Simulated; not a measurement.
# TiGeSb: a reaction energy, part 2 of 3

Aim: the energy of forming TiGeSb from TiGe2 and TiSb2. Each solid is relaxed by PAW and solved again at that cell by the other methods. Methods of the runs shown: PAW, LAPW and norm-conserving. Its runs: product relaxed (PAW); product (LAPW and norm-conserving); reactant 1 relaxed (PAW); reactant 1 (LAPW and norm-conserving); reactant 2 relaxed (PAW); reactant 2 (LAPW and norm-conserving).

DFT PBE; a database cell (COD).

**7. The output, continued: reactant 1 relaxed, PAW files**

The log, continued:

```text
SCF iter   5: F=-22181.813846 eV  HF=-22181.813846 eV  |F-HF|=4.37e-11  |Δ(HF+E_count)|=   2.59e-9  Δρ=8.24e-7  dr2=4.34e-10  ethr=7.93e-12  ⟨swp⟩=2.0  Hψ=7400  notcnv=0
SCF iter   6: F=-22181.813846 eV  HF=-22181.813846 eV  |F-HF|=1.82e-11  |Δ(HF+E_count)|=  7.64e-11  Δρ=1.81e-7  dr2=3.23e-11  ethr=1.00e-12  ⟨swp⟩=2.0  Hψ=12984  notcnv=0
SCF 5 converged in 6 iterations: F = -22181.813846 eV  dr2 = 3.23e-11
relax step   5: F+E_penalty+E_count = -22181.81384559 eV  Δ(F+E_penalty+E_count) = -2.513e-5 eV  max|allowed force component| = 2.186e-3 eV/Å  Δτ_max = 0.0002 Å  P = -0.005 GPa  Ω = 96.907 Å³  energy of the carried Pulay correction = -2.454e-4 eV  (6 SCF iters, dr2 threshold 1.92e-8 eV, accepted)
Initial wavefunctions: pseudopotential atomic-orbital guess (no wavefunctions were taken with the density)
iter 1 solved again at ethr=2.45e-8 eV; its pass at ethr=3.10e-3 eV (dr2=1.96e-5 eV) is discarded
SCF iter   1: F=—  HF=-22181.811602 eV  |F-HF|=—  |Δ(HF+E_count)|=         —  Δρ=9.41e-4  dr2=1.81e-5  ethr=2.45e-8  ⟨swp⟩=2.7  Hψ=26397  notcnv=0
preconditioner: auto → Kerker (q_TF=auto, 2.642 Å⁻¹)  [metal: Δε(μ)=0.022 eV  Ē_g=18.867 eV  σ=0.050 eV  W_gap=0.11  n_scr=34 (ndim 8)  ℏωp=30.2 eV  f_vac=0.000  D(μ)=2.16/eV (n_scr^D=12)]
SCF iter   2: F=—  HF=-22181.813431 eV  |F-HF|=—  |Δ(HF+E_count)|=   1.83e-3  Δρ=4.78e-4  dr2=4.68e-6  ethr=2.26e-8  ⟨swp⟩=1.0  Hψ=4560  notcnv=0
SCF iter   3: F=—  HF=-22181.814062 eV  |F-HF|=—  |Δ(HF+E_count)|=   6.31e-4  Δρ=2.92e-6  dr2=5.96e-9  ethr=5.85e-9  ⟨swp⟩=1.0  Hψ=4560  notcnv=0
SCF iter   4: F=—  HF=-22181.814062 eV  |F-HF|=—  |Δ(HF+E_count)|=   2.76e-9  Δρ=5.79e-7  dr2=2.14e-10  ethr=7.44e-12  ⟨swp⟩=2.0  Hψ=8382  notcnv=0
iter 5 did not close the SCF: its close was put off for the readings that it lacked (scf_convergence_deferred on its scf_iter line)
SCF iter   5: F=-22181.814062 eV  HF=-22181.814062 eV  |F-HF|=2.18e-11  |Δ(HF+E_count)|=  1.16e-10  Δρ=1.94e-7  dr2=2.59e-11  ethr=1.00e-12  ⟨swp⟩=1.1  Hψ=4977  notcnv=0
SCF iter   6: F=-22181.814062 eV  HF=-22181.814062 eV  |F-HF|=1.82e-11  |Δ(HF+E_count)|=  3.64e-12  Δρ=8.09e-8  dr2=7.10e-12  ethr=1.00e-12  ⟨swp⟩=2.0  Hψ=13309  notcnv=0
SCF 6 converged in 6 iterations: F = -22181.814062 eV  dr2 = 7.10e-12
relax step   6: F+E_penalty+E_count = -22181.81406191 eV  Δ(F+E_penalty+E_count) = -2.163e-4 eV  max|allowed force component| = 2.095e-3 eV/Å  Δτ_max = 0.0000 Å  P = -0.002 GPa  Ω = 96.907 Å³  stress off target by 1.26e-2 GPa  SCF on the basis re-selected at this cell (its energy is not comparable with the rows above)  (6 SCF iters)
basis re-selected at this cell: Δ(F+E_penalty+E_count) = -2.163e-4 eV, ΔP = +0.003 GPa vs the last step (what re-selecting the basis moved, of the pressure what is left beyond the Pulay correction that the steps carried, after the strain that the cell walked since its last selection, with what the two solves' SCF thresholds leave and, on support functions, any second-order correction that the steps lacked; it is no measure of the basis error at this ecutwfc). This SCF's stress stands 1.26e-2 GPa from its target on what of the cell is left free (relax.cell.stress_tol is 5.00e-2 GPa) and its largest allowed force component is 2.10e-3 eV/Å (relax.f_tol is 5.00e-3 eV/Å): within both
SCF converged after 6 iterations
Free energy (F): -22181.814062 eV
Harris-Foulkes:  -22181.814062 eV  (|F-HF|=1.82e-11)
Internal energy: -22181.796188 eV  (E = F + TS)
E sigma→0 (E₀):  -22181.805125 eV
Entropy (-TS):   -0.017874 eV (-2.979 meV/atom)
Fermi energy:    13.631798 eV
--- Per-component energies (eV) ---
  E_band       = -612.816031
  E_kinetic    = 994.949714
  E_local      = -9635.263107  (includes V_loc(G=0)·N_el)
  E_nonlocal   = 1688.406667
  E_hartree    = 4218.129147
  E_xc         = -501.468874
  E_vxc        = -508.204021  (∫ρ·V_xc dr)
  E_paw        = -10172.491243  (= ΣΔE_a)
  E_vpaw       = -1588.965061  (= ΣTr[D̂ρ^β])
  E_aug_tail   = 0.001337  (compensation charges beyond the density's cutoff)
  E_ewald      = -8774.059829
  E_smearing   = -0.017874  (= −TS)
  E_closure    = 0.000000  (closes the sum)
  Σ components = -22181.814062   (vs F -22181.814062, Δ=0.00e0)
--- Forces (eV/Å), atoms counted from 1 ---
  atom   1  Ti    -0.00000000     0.00000000     0.00000000
  atom   2  Ti     0.00000000     0.00000000     0.00000000
  atom   3  Ge     0.00000000     0.00000000    -0.00209543
  atom   4  Ge     0.00000000     0.00000000     0.00209543
  atom   5  Ge     0.00000000     0.00000000     0.00209543
  atom   6  Ge     0.00000000     0.00000000    -0.00209543
  max |Σ_I F_I| component: 4.34e-19 eV/Å
--- Stress (GPa, compression-positive) ---
       -0.012636       0.000000       0.000000
        0.000000       0.007778       0.000000
        0.000000       0.000000       0.000258
  P = ⅓ Tr σ = -0.0015 GPa (-0.015 kbar)
--- Band table (eV; the first three rows and the last of 95) ---
  k-point 0: bands = ["-43.1155", "-43.1003", "-19.4474", "-19.4330", "-19.4095", "-19.3983", "-19.3766", "-19.3576", "-10.8300", "-10.8072", "-10.7789", "-10.7646", "-10.7462", "-10.7339", "-10.7300", "-10.7257", "-10.7206", "-10.7148", "-10.6980", "-10.6793", "-10.6792", "-10.6727", "-10.6722", "-10.6691", "-10.6516", "-10.6514", "-10.6394", "-10.6031", "0.9276", "6.2019", "6.6044", "8.6040", "8.7078", "9.3294", "10.0669", "11.0883", "11.7093", "11.7479", "11.9449", "12.1629", "12.8027", "15.2479", "15.7972", "15.9902", "16.3523", "16.5279", "16.7998", "16.8146"]
  k-point 1: bands = ["-43.1151", "-43.1007", "-19.4469", "-19.4335", "-19.4107", "-19.3978", "-19.3763", "-19.3586", "-10.8303", "-10.8109", "-10.7787", "-10.7581", "-10.7546", "-10.7393", "-10.7281", "-10.7277", "-10.7194", "-10.7096", "-10.6993", "-10.6804", "-10.6765", "-10.6721", "-10.6717", "-10.6679", "-10.6509", "-10.6450", "-10.6411", "-10.6056", "1.0748", "6.0048", "6.3826", "7.7645", "9.2347", "9.6813", "10.1693", "11.1561", "11.2827", "11.7530", "12.2425", "12.5875", "12.7943", "15.1274", "15.7858", "15.9590", "16.1520", "16.1972", "16.4532", "16.8512"]
  k-point 2: bands = ["-43.1138", "-43.1018", "-19.4464", "-19.4336", "-19.4142", "-19.3957", "-19.3767", "-19.3604", "-10.8300", "-10.8152", "-10.7858", "-10.7648", "-10.7502", "-10.7486", "-10.7319", "-10.7212", "-10.7192", "-10.7041", "-10.6930", "-10.6810", "-10.6778", "-10.6721", "-10.6673", "-10.6612", "-10.6492", "-10.6460", "-10.6344", "-10.6121", "1.5044", "5.5443", "5.6975", "7.2432", "9.1701", "9.7528", "10.6140", "10.9256", "11.7384", "12.3731", "12.5029", "12.6439", "13.3754", "14.7686", "15.5998", "15.7451", "15.8759", "15.9869", "16.3763", "16.9243"]
  k-point 94: bands = ["-43.1078", "-43.1078", "-19.4272", "-19.4272", "-19.4137", "-19.4137", "-19.3720", "-19.3720", "-10.8211", "-10.8211", "-10.7668", "-10.7668", "-10.7656", "-10.7656", "-10.7287", "-10.7287", "-10.7243", "-10.7243", "-10.6806", "-10.6806", "-10.6727", "-10.6727", "-10.6560", "-10.6560", "-10.6491", "-10.6491", "-10.6210", "-10.6210", "2.7506", "2.7506", "7.2970", "7.2970", "9.1823", "9.1823", "11.3156", "11.3156", "11.3430", "11.3430", "12.8406", "12.8406", "14.7134", "14.7134", "15.8770", "15.8770", "16.3446", "16.3446", "16.4006", "16.4006"]
--- Relaxed structure (5 steps of the walk, 5 accepted, 1 SCFs on fresh bases) ---
  F+E_penalty+E_count = -22181.81406191 eV   max|allowed force component| = 2.095e-3 eV/Å   (the final SCF, on the basis selected at the relaxed cell)
  cell:  # Å, volume = 96.9067 Å³
    - [0.0, 4.417330120257199, 4.332432987593458]
    - [2.531815119729527, 0.0, 4.332432987593458]
    - [2.531815119729527, 4.417330120257199, 0.0]
  atoms:
    - { symbol: Ti, position: [-5.759008606482334e-20, -5.75900860648237e-20, 5.759008606482335e-20] }
    - { symbol: Ti, position: [0.25, 0.25, 0.25] }
    - { symbol: Ge, position: [0.6686426206618906, 0.6686426206618906, 0.3313573793381096] }
    - { symbol: Ge, position: [0.33135737933810966, 0.33135737933810966, 0.6686426206618905] }
    - { symbol: Ge, position: [0.5813573793381097, 0.5813573793381095, 0.9186426206618904] }
    - { symbol: Ge, position: [0.9186426206618906, 0.9186426206618904, 0.5813573793381095] }
```

It took 1.7 min on 2 threads of Arm Neoverse V1, shared host; peak memory 0.65 GiB.

Relaxation path:

| step | energy from step 1 (eV/cell) | largest force component (eV/Å) | pressure (GPa) | volume (Å³) |
| --- | --- | --- | --- | --- |
| 1 | 0.0000 | 0.1077 | 2.76 | 95.79 |
| 2 | -0.0558 | 0.0111 | 1.52 | 95.35 |
| 3 | -0.1105 | 0.0212 | -0.21 | 97.11 |
| 4 | -0.1116 | 0.0026 | -0.04 | 96.95 |
| 5 | -0.1116 | 0.0022 | 0.00 | 96.91 |
| 6 | -0.1118 | 0.0021 | 0.00 | 96.91 |

Step 1 is the start. Step 6 repeats the geometry before on a plane-wave basis chosen anew for that cell, so the energy can jump there without any move; the table keeps such jumps.

| input's cell | before | after | change |
| --- | --- | --- | --- |
| a (Å) | 6.173 | 6.187 | +0.2 % |
| b (Å) | 5.096 | 5.018 | -1.5 % |
| c (Å) | 4.979 | 5.091 | +2.3 % |
| α (°) | 75.56 | 75.47 | -0.09° |
| β (°) | 53.08 | 51.73 | -1.35° |
| γ (°) | 51.36 | 52.80 | +1.44° |
| volume (Å³/atom) | 15.97 | 16.15 | +1.2 % |

The largest move, 0.01 Å, apart from the change of the cell, is shared by several atoms, Ge3 among them.

Read from it: pressure 0.00 GPa; no gap.

**8. Reactant 1, LAPW**

Contents of input.yaml:

```yaml
crystal:
  lattice:
    - [0.0, 4.4173301203, 4.3324329876]
    - [2.5318151197, 0.0, 4.3324329876]
    - [2.5318151197, 4.4173301203, 0.0]
  atoms:
    - { symbol: Ti, position: [0.0, 0.0, 0.0] }
    - { symbol: Ti, position: [0.25, 0.25, 0.25] }
    - { symbol: Ge, position: [0.6686426207, 0.6686426207, 0.3313573793] }
    - { symbol: Ge, position: [0.3313573793, 0.3313573793, 0.6686426207] }
    - { symbol: Ge, position: [0.5813573793, 0.5813573793, 0.9186426207] }
    - { symbol: Ge, position: [0.9186426207, 0.9186426207, 0.5813573793] }
kpoints:
  mp_grid: { grid: [8, 8, 8] }
scf:
  occupations: { method: fermi_dirac, width: 0.05 }
hamiltonian:
  xc: pbe
  pseudopotentials: { kind: all_electron, lapw: { basis_error: 0.0005 } }
output:
  forces: true
  stress: true
  eigenvalues: true
```

On the command line:

```
$ dft run input.yaml --threads 2 --pin off --max-ram 5120MiB --backend cpu --events-out ev --progress --plain --runs-dir out
```

The program printed (excerpt; [...] marks lines left out):

```text
LAPW: plane waves up to 8.614 Å⁻¹, error target 5.0e-4 eV per atom; small_component_spin mean_spin; Ti in spheres of 1.321 Å, 12 of its electrons in bands, Dirac shells []; Ge in spheres of 1.321 Å, 22 of its electrons in bands, Dirac shells []
[...]
[... 2 set-up lines as earlier in the session ...]
[...]
  atom   3  Ge     0.00000000    -0.00000000    -0.00124526
  atom   4  Ge     0.00000000    -0.00000000     0.00124526
  atom   5  Ge     0.00000000     0.00000000     0.00124526
  atom   6  Ge     0.00000000     0.00000000    -0.00124526
[...]
--- Stress (GPa, compression-positive) ---
        0.013964      -0.000000      -0.000000
       -0.000000       0.033515       0.000000
       -0.000000       0.000000       0.023802
  P = ⅓ Tr σ = 0.0238 GPa (0.238 kbar)
--- Band table (eV; the first three rows and the last of 95) ---
[...]
```

Run time: 2 min. Hardware: 2 threads of Arm Neoverse V1, shared host; peak memory 1.5 GiB.

In short: pressure 0.02 GPa; no gap.

**9. Reactant 1, norm-conserving**

input.yaml: that of step 8 with these lines changed.

```diff
@@ -18,3 +18,3 @@
   xc: pbe
-  pseudopotentials: { kind: all_electron, lapw: { basis_error: 0.0005 } }
+  pseudopotentials: { kind: nc }
 output:
```

On the command line:

```
$ dft run input.yaml --threads 2 --pin off --max-ram 5120MiB --backend cpu --events-out ev --progress --plain --runs-dir out
```

The program printed (excerpt; [...] marks lines left out):

```text
[...]
[... 4 set-up lines as earlier in the session ...]
[...]
Crystal: 6 atoms, lattice volume = 96.907 Å³
Basis set: ecut = 1155 eV, 8591 PW (Γ), exchange–correlation on 144×120×120 points (8 copies of the dense FFT grid, shifted against one another)
[...]
  atom   3  Ge     0.00000000    -0.00000000    -0.00125900
  atom   4  Ge     0.00000000    -0.00000000     0.00125900
  atom   5  Ge     0.00000000     0.00000000     0.00125900
  atom   6  Ge     0.00000000     0.00000000    -0.00125900
[...]
--- Stress (GPa, compression-positive) ---
        0.035375      -0.000000      -0.000000
       -0.000000       0.072710       0.000000
       -0.000000       0.000000       0.013904
  P = ⅓ Tr σ = 0.0407 GPa (0.407 kbar)
--- Band table (eV; the first three rows and the last of 95) ---
[...]
```

Run time: 64 s. Hardware: 2 threads of Arm Neoverse V1, shared host; peak memory 1.3 GiB.

Read from it: pressure 0.04 GPa; no gap.

**10. Reactant 2 relaxed, PAW**

Contents of input.yaml:

```yaml
crystal:
  lattice:
    - [-3.33, 3.33, 2.909]
    - [3.33, -3.33, 2.909]
    - [3.33, 3.33, -2.909]
  atoms:
    - { symbol: Ti, position: [0.25, 0.25, 0.0] }
    - { symbol: Ti, position: [0.75, 0.75, 0.0] }
    - { symbol: Sb, position: [0.65156, 0.15156, 0.80312] }
    - { symbol: Sb, position: [0.15156, 0.34844, 0.5] }
    - { symbol: Sb, position: [0.34844, 0.84844, 0.19688] }
    - { symbol: Sb, position: [0.84844, 0.65156, 0.5] }
kpoints:
  mp_grid: { grid: [8, 8, 8] }
scf:
  occupations: { method: fermi_dirac, width: 0.05 }
hamiltonian:
  xc: pbe
  pseudopotentials: { kind: paw }
output:
  forces: true
  stress: true
  eigenvalues: true
relax:
  f_tol: 0.005
  max_steps: 50
  cell: {}
```

On the command line:

```
$ dft run input.yaml --threads 2 --pin off --max-ram 5120MiB --backend cpu --events-out ev --progress --plain --runs-dir out
```

The program printed (excerpt; [...] marks lines left out):

```text
[...]
[... 4 set-up lines as earlier in the session ...]
[...]
Crystal: 6 atoms, lattice volume = 129.030 Å³
Basis set: ecut = 420 eV, 2513 PW (Γ), exchange–correlation on 80×80×80 points (8 copies of the dense FFT grid, shifted against one another)
[...]
relax step   4: F+E_penalty+E_count = -30939.64611588 eV  Δ(F+E_penalty+E_count) = -4.371e-5 eV  max|allowed force component| = 1.615e-3 eV/Å  Δτ_max = 0.0012 Å  P = -0.002 GPa  Ω = 131.364 Å³  energy of the carried Pulay correction = -5.422e-4 eV  (6 SCF iters, dr2 threshold 9.84e-9 eV, accepted)
[...]
SCF iter   1: F=—  HF=-30939.646597 eV  |F-HF|=—  |Δ(HF+E_count)|=         —  Δρ=8.16e-5  dr2=2.29e-7  ethr=3.99e-8  ⟨swp⟩=4.0  Hψ=21004  notcnv=0
[...]
```

(Continued in part 3 of 3.)
